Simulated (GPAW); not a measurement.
A run of GPAW 26.7.0 is set up as follows.

run.py

```python
import numpy as np
from ase.dft.bandgap import bandgap
from ase.io import read, write
from gpaw import GPAW, PW
from gpaw.spinorbit import soc_eigenstates

atoms = read('POSCAR')

calc = GPAW(mode=PW(600),
            xc={'name': 'vdW-DF2', 'backend': 'libvdwxc'},
            kpts={'size': (6, 6, 3), 'gamma': True},
            occupations={'name': 'fermi-dirac', 'width': 0.05},
            nbands=24,
            convergence={'density': 1e-05, 'energy': 1e-05},
            maxiter=150,
            txt='gpaw.txt')
atoms.calc = calc
energy = atoms.get_potential_energy()
forces = atoms.get_forces()
calc.write('gs.gpw')
write('result.traj', atoms)
print(f'Energy: {energy:.6f} eV')
print('Forces (eV/A):')
print(forces.round(4))
print('Fermi level:', round(calc.get_fermi_level(), 4), 'eV')
print(f'Gap: {bandgap(calc)[0]:.4f} eV, direct: {bandgap(calc, direct=True)[0]:.4f} eV')

path = atoms.cell.bandpath('GMKGALHA,LM,KH', npoints=80, eps=1e-4)
bs_calc = calc.fixed_density(kpts=path, symmetry='off', nbands=38,
                             convergence={'bands': 'CBM+6.0', 'eigenstates': 1e-6}, txt='bands.txt')
bs = bs_calc.band_structure()
bs.write('bs.json')
print(f'Gap on the path: {bandgap(bs_calc)[0]:.4f} eV')

soc = soc_eigenstates(bs_calc, theta=90, phi=45)
np.savetxt('soc_bands.dat', soc.eigenvalues(), fmt='%.4f')
mesh = soc_eigenstates('gs.gpw', theta=90, phi=45)
np.savetxt('soc_mesh.dat', mesh.eigenvalues(), fmt='%.4f')
print('Fermi level with spin-orbit coupling:', round(mesh.fermi_level, 4), 'eV')
```

POSCAR

```
TiSe2
1.0
    3.5360000000      0.0000000000      0.0000000000
   -1.7680000000      3.0622658278      0.0000000000
    0.0000000000      0.0000000000      6.0040000000
Se Ti
2 1
Direct
    0.6666666667      0.3333333333      0.7448000000
    0.3333333333      0.6666666667      0.2552000000
    0.0000000000      0.0000000000      0.0000000000
```

Potentials or basis: GPAW PAW data sets (gpaw-data 1.2.1), pw.

The run is started by

```sh
$ OMP_NUM_THREADS=1 python run.py
```

(1) Predict the band gap along the path.

(2) Estimate the largest force.

Answers

(1) none (metal or under the smearing width).

(2) 0.586 eV/Å.

Caveat: spin-orbit coupling was added after a scalar SCF, so levels and gaps hold it while energy, forces, pressure and moments don't; this program's spin-orbit splittings come out too wide for heavy elements; the PAW data sets were made with another functional, which shifts forces and pressure a little.

The vdW-DF2 band structure with spin-orbit coupling behind this (3 atoms in its input) took 34 s on one thread of AMD EPYC 9R14 (Zen 4). The host was shared with other jobs, which can slow a run.
